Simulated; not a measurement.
The cell is COD entry 7221178, as deposited and not checked against the literature; nothing was relaxed.

Input and log of a run on KZnAs: DFT, PBE, all-electron LAPW, scalar-relativistic.

```yaml
crystal:
  lattice:
    - [4.2300011007, 0.0, 0.0]
    - [-2.1150005504, 3.6632884113, 0.0]
    - [0.0, 0.0, 10.234]
  atoms:
    - { symbol: K, position: [0.0, 0.0, 0.0] }
    - { symbol: K, position: [0.0, 0.0, 0.5] }
    - { symbol: Zn, position: [0.3333333333, 0.6666666667, 0.75] }
    - { symbol: Zn, position: [0.6666666667, 0.3333333333, 0.25] }
    - { symbol: As, position: [0.3333333333, 0.6666666667, 0.25] }
    - { symbol: As, position: [0.6666666667, 0.3333333333, 0.75] }
kpoints:
  mp_grid: { grid: [8, 8, 3] }
  band_path:
    path:
      - [0.0, 0.0, 0.0]
      - [0.5, 0.0, 0.0]
      - [0.3333333333, 0.3333333333, 0.0]
      - [0.0, 0.0, 0.0]
      - [0.0, 0.0, 0.5]
      - [0.5, 0.0, 0.5]
      - [0.3333333333, 0.3333333333, 0.5]
      - [0.0, 0.0, 0.5]
      - [0.5, 0.0, 0.5]
    npoints: 8
scf:
  occupations: { method: fermi_dirac, width: 0.05 }
hamiltonian:
  xc: pbe
  pseudopotentials: { kind: all_electron, lapw: { basis_error: 0.0005 } }
output:
  forces: true
  stress: true
  eigenvalues: true
  fatbands: true
  populations: true
  dos: { projected: true, de: 0.2, e_range: [-14, 8] }
```

The log:

```
K: projections on atomic orbitals take those of the free atom 1s2 2s2 2p6 3s2 3p6 4s1, of charge +0.00 (hamiltonian.pseudopotentials.projection_atoms)
Zn: projections on atomic orbitals take those of the free atom 1s2 2s2 2p6 3s2 3p6 3d10 4s2, of charge +0.00 (hamiltonian.pseudopotentials.projection_atoms)
As: projections on atomic orbitals take those of the free atom 1s2 2s2 2p6 3s2 3p6 3d10 4s2 4p3, of charge +0.00 (hamiltonian.pseudopotentials.projection_atoms)
LAPW: plane waves up to 9.512 Å⁻¹, error target 5.0e-4 eV per atom; small_component_spin mean_spin; K in spheres of 1.232 Å, 17 of its electrons in bands, Dirac shells []; Zn in spheres of 1.232 Å, 20 of its electrons in bands, Dirac shells []; As in spheres of 1.210 Å, 23 of its electrons in bands, Dirac shells []
Engine: dft
Pseudopotentials: kind: all_electron
Pseudopotential: K, LAPW, valence charge 17, Koelling and Harmon's equation, gaussian nucleus
Pseudopotential: Zn, LAPW, valence charge 20, Koelling and Harmon's equation, gaussian nucleus
Pseudopotential: As, LAPW, valence charge 23, Koelling and Harmon's equation, gaussian nucleus
Functional definition: PBE
  parameter kappa = 0.804
  parameter beta = 0.06672455060314922
  exchange = pbe_x(kappa = kappa, mu = beta*pi^2/3)
  correlation = pbe_c(beta = beta)
Crystal: 6 atoms, lattice volume = 158.583 Å³
Basis set: ecut = 344.74778257288017 eV, 2287 PW (Γ), exchange–correlation at level 2
Bands: 72, of which v1, the nominal top of the filled ones, is band 60 counted from 1 (59 counted from 0)
Symmetry: 24 space group operations
Space group: P63/mmc (ITA 194), of the structure as read, at distance tolerance 5.4e-5 Å
k-points: 20 of 192
Non-local potential: K, projectors of the file, none
Non-local potential: Zn, projectors of the file, none
Non-local potential: As, projectors of the file, none
Initial density: superposition of atomic densities (chi_scale 0.1, normalization cell, long waves kept (reshape's long-wave potential 0.01 eV rms))
Initial wavefunctions: plane waves of lowest kinetic energy (no species holds an atomic orbital)
Functional: x = pbe(κ = 0.804, μ = 0.2195149727645171), c = pbe(β = 0.06672455060314922)
iter 1 solved again at ethr=2.60e-3 eV; its pass at ethr=1.00e-1 eV (dr2=3.12e0 eV) is discarded
SCF iter   1: F=—  HF=-253567.167467 eV  |F-HF|=—  |Δ(HF+E_count)|=         —  Δρ=2.81e-2  dr2=3.13e0  ethr=2.60e-3  ⟨swp⟩=2.0  Hψ=8851  notcnv=0
preconditioner: auto → Resta (q_TF=auto, 2.604 Å⁻¹)  ε∞=3.9  [insulator: Δε(μ)=0.807 eV  Ē_g=12.044 eV  σ=0.050 eV  W_gap=1.00  n_scr=50 (ndim 8)  ℏωp=20.4 eV  f_vac=0.133  D(μ)=0.00/eV (n_scr^D=0)  ε∞_Penn≈3.9]
SCF iter   2: F=—  HF=-253566.328274 eV  |F-HF|=—  |Δ(HF+E_count)|=   8.39e-1  Δρ=1.26e-2  dr2=6.79e-1  ethr=2.60e-3  ⟨swp⟩=2.4  Hψ=4289  notcnv=0
SCF iter   3: F=—  HF=-253566.115328 eV  |F-HF|=—  |Δ(HF+E_count)|=   2.13e-1  Δρ=9.17e-3  dr2=3.21e-1  ethr=5.66e-4  ⟨swp⟩=2.6  Hψ=4311  notcnv=0  defer=1
SCF iter   4: F=—  HF=-253565.998690 eV  |F-HF|=—  |Δ(HF+E_count)|=   1.17e-1  Δρ=3.50e-3  dr2=4.09e-2  ethr=2.68e-4  ⟨swp⟩=2.4  Hψ=4289  notcnv=0  defer=1
iter 5 solved again at ethr=1.72e-6 eV; its pass at ethr=3.41e-5 eV (dr2=2.06e-3 eV) is discarded
SCF iter   5: F=—  HF=-253566.000897 eV  |F-HF|=—  |Δ(HF+E_count)|=         —  Δρ=9.19e-4  dr2=2.06e-3  ethr=1.72e-6  ⟨swp⟩=2.0  Hψ=7384  notcnv=0
the basis was enlarged: its passes take 337.2 KiB over the memory plan, 2 of 2 planned eigensolver slots
SCF iter   6: F=—  HF=-253566.001210 eV  |F-HF|=—  |Δ(HF+E_count)|=   3.13e-4  Δρ=4.21e-4  dr2=4.77e-4  ethr=1.72e-6  ⟨swp⟩=3.0  Hψ=4142  notcnv=0
SCF iter   7: F=—  HF=-253566.001566 eV  |F-HF|=—  |Δ(HF+E_count)|=   3.56e-4  Δρ=1.11e-4  dr2=2.87e-5  ethr=3.98e-7  ⟨swp⟩=3.0  Hψ=4246  notcnv=0
SCF iter   8: F=—  HF=-253566.001597 eV  |F-HF|=—  |Δ(HF+E_count)|=   3.09e-5  Δρ=3.43e-5  dr2=2.92e-6  ethr=2.39e-8  ⟨swp⟩=3.0  Hψ=4289  notcnv=0
SCF iter   9: F=—  HF=-253566.001601 eV  |F-HF|=—  |Δ(HF+E_count)|=   4.16e-6  Δρ=1.29e-5  dr2=5.00e-7  ethr=2.43e-9  ⟨swp⟩=3.0  Hψ=4284  notcnv=0
SCF iter  10: F=-253566.001602 eV  HF=-253566.001602 eV  |F-HF|=6.98e-9  |Δ(HF+E_count)|=   6.19e-7  Δρ=3.81e-6  dr2=5.34e-8  ethr=4.17e-10  ⟨swp⟩=3.0  Hψ=4354  notcnv=0
SCF 1 converged in 10 iterations: F = -253566.001602 eV  dr2 = 5.34e-8
the search or the solves at the SCF's close seem to have found levels that the self-consistency loop had missed (the run counts 1). By its estimate they hold under 1e-12 electrons; where the run keeps them, the occupations were computed again with them
NSCF: frozen V_eff on 65 k-points
SCF converged after 10 iterations
Free energy (F): -253566.001602 eV
Harris-Foulkes:  -253566.001602 eV  (|F-HF|=6.98e-9)
Internal energy: -253566.001332 eV  (E = F + TS)
E sigma→0 (E₀):  -253566.001467 eV
Entropy (-TS):   -0.000270 eV (-0.045 meV/atom)
Fermi energy:    7.463484 eV
--- Per-component energies (eV) ---
  E_band       = -8746.619449
  E_kinetic    = 258338.458643
  E_xc         = -10286.207979
  E_electrostatic = -501618.251996  (all electrons and nuclei)
  E_smearing   = -0.000270  (= −TS)
  E_closure    = 0.000000  (closes the sum)
  E_atoms      = -253549.531277  (free atoms, spherical and without spin; not in F)
  Σ components = -253566.001602   (vs F -253566.001602, Δ=0.00e0)
  Basis errors (estimates in eV, not in F): energy 2.1e-4 per atom: plane waves 1.9e-4 (1.0e-4 summed), levels above the bands 6.6e-55, relativity 3.2e-8, radial functions 2.2e-5, core shells 3.6e-10; eigenvalues (radial functions only) 1.1e-4; not estimated: angular momenta, meshes, grids; target (lapw.basis_error) 5.0e-4; muffin-tin radii K 1.232 Å, Zn 1.232 Å, As 1.210 Å
--- Forces (eV/Å), atoms counted from 1 ---
  atom   1  K      0.00000000     0.00000000    -0.00000000
  atom   2  K      0.00000000     0.00000000     0.00000000
  atom   3  Zn    -0.00000000     0.00000000     0.00000000
  atom   4  Zn     0.00000000    -0.00000000     0.00000000
  atom   5  As    -0.00000000     0.00000000     0.00000000
  atom   6  As    -0.00000000    -0.00000000     0.00000000
  max |Σ_I F_I| component: 6.94e-18 eV/Å
--- Stress (GPa, compression-positive) ---
        1.145826      -0.000000       0.000000
        0.000000       1.145826       0.000000
        0.000000       0.000000       0.853341
  P = ⅓ Tr σ = 1.0483 GPa (10.483 kbar)
--- Band table (eV; the first three rows and the last of 20) ---
  k-point 0: bands = ["-341.1544", "-341.1544", "-267.8566", "-267.8566", "-267.8566", "-267.8566", "-267.8489", "-267.8489", "-176.9487", "-176.9487", "-120.3305", "-120.3305", "-120.3305", "-120.3305", "-120.2976", "-120.2976", "-118.7013", "-118.7013", "-72.9326", "-72.9326", "-72.8240", "-72.8240", "-72.8240", "-72.8240", "-27.3795", "-27.3795", "-27.3795", "-27.3795", "-27.3421", "-27.3421", "-27.3421", "-27.3421", "-27.3371", "-27.3370", "-23.2511", "-23.2504", "-6.8541", "-6.7533", "-6.7168", "-6.7168", "-6.7147", "-6.7147", "-3.6939", "-3.4561", "0.1330", "0.1330", "0.1378", "0.1378", "0.3527", "0.3527", "0.3580", "0.3580", "0.3970", "0.4438", "4.2713", "5.6616", "7.1040", "7.1040", "7.2378", "7.2378", "7.6100", "8.1508", "9.4768", "11.4461", "11.4461", "11.5082", "12.2648", "12.2648", "12.7682", "12.7682", "12.9490", "13.8874"]
  k-point 1: bands = ["-341.1544", "-341.1544", "-267.8566", "-267.8566", "-267.8566", "-267.8566", "-267.8489", "-267.8489", "-176.9487", "-176.9487", "-120.3305", "-120.3305", "-120.3305", "-120.3305", "-120.2976", "-120.2976", "-118.7013", "-118.7013", "-72.9326", "-72.9326", "-72.8240", "-72.8240", "-72.8240", "-72.8240", "-27.3795", "-27.3795", "-27.3795", "-27.3795", "-27.3421", "-27.3421", "-27.3421", "-27.3421", "-27.3371", "-27.3370", "-23.2509", "-23.2506", "-6.8299", "-6.7795", "-6.7163", "-6.7163", "-6.7152", "-6.7152", "-3.6345", "-3.5157", "0.1342", "0.1342", "0.1366", "0.1366", "0.3540", "0.3540", "0.3566", "0.3566", "0.4072", "0.4304", "4.5343", "5.1874", "7.1360", "7.1360", "7.2028", "7.2028", "7.9154", "8.1214", "9.8450", "10.8456", "11.5920", "11.5920", "11.9728", "11.9728", "13.0085", "13.0085", "13.0852", "13.5164"]
  k-point 2: bands = ["-341.1544", "-341.1544", "-267.8566", "-267.8566", "-267.8566", "-267.8566", "-267.8489", "-267.8489", "-176.9487", "-176.9487", "-120.3305", "-120.3305", "-120.3305", "-120.3305", "-120.2976", "-120.2976", "-118.7013", "-118.7013", "-72.9326", "-72.9326", "-72.8240", "-72.8240", "-72.8240", "-72.8240", "-27.3795", "-27.3795", "-27.3794", "-27.3794", "-27.3421", "-27.3421", "-27.3421", "-27.3421", "-27.3370", "-27.3370", "-23.2494", "-23.2487", "-6.8384", "-6.7482", "-6.7463", "-6.7396", "-6.7224", "-6.7202", "-3.5845", "-3.3851", "0.1360", "0.1374", "0.1565", "0.1608", "0.3437", "0.3449", "0.3517", "0.3567", "0.4092", "0.4540", "4.4663", "5.7377", "5.7464", "5.7708", "6.8508", "6.9238", "8.5909", "9.2857", "9.9636", "11.3838", "11.5301", "11.6348", "11.8050", "11.9902", "12.7537", "12.9335", "13.3532", "13.5185"]
  k-point 19: bands = ["-341.1544", "-341.1544", "-267.8566", "-267.8566", "-267.8566", "-267.8566", "-267.8489", "-267.8489", "-176.9487", "-176.9487", "-120.3305", "-120.3305", "-120.3305", "-120.3305", "-120.2976", "-120.2976", "-118.7013", "-118.7013", "-72.9326", "-72.9326", "-72.8241", "-72.8241", "-72.8240", "-72.8240", "-27.3796", "-27.3796", "-27.3793", "-27.3793", "-27.3423", "-27.3423", "-27.3422", "-27.3422", "-27.3365", "-27.3365", "-23.2380", "-23.2378", "-6.8636", "-6.8545", "-6.8123", "-6.8071", "-6.7355", "-6.7216", "-2.7756", "-2.7630", "0.2163", "0.2165", "0.2883", "0.2896", "0.3211", "0.3223", "0.3351", "0.3404", "0.7212", "0.7237", "2.4954", "2.5205", "4.3374", "4.4753", "6.4742", "6.4998", "8.7972", "8.9878", "11.4407", "11.4476", "12.2303", "12.3410", "12.7805", "13.1594", "13.3659", "13.7751", "14.2318", "14.4113"]
--- Löwdin populations: 6 sites ---
  site symbol       q [e]
     0      K     18.3730
     1      K     18.3730
     2     Zn     28.8860
     3     Zn     28.8860
     4     As     34.4608
     5     As     34.4608
  spilling = 0.003417 (of n_electrons = 164.000000)
```

The run behind this (6 atoms in its input) needed 59 s (wall time) on 2 threads (processor not recorded). The program was a development build.
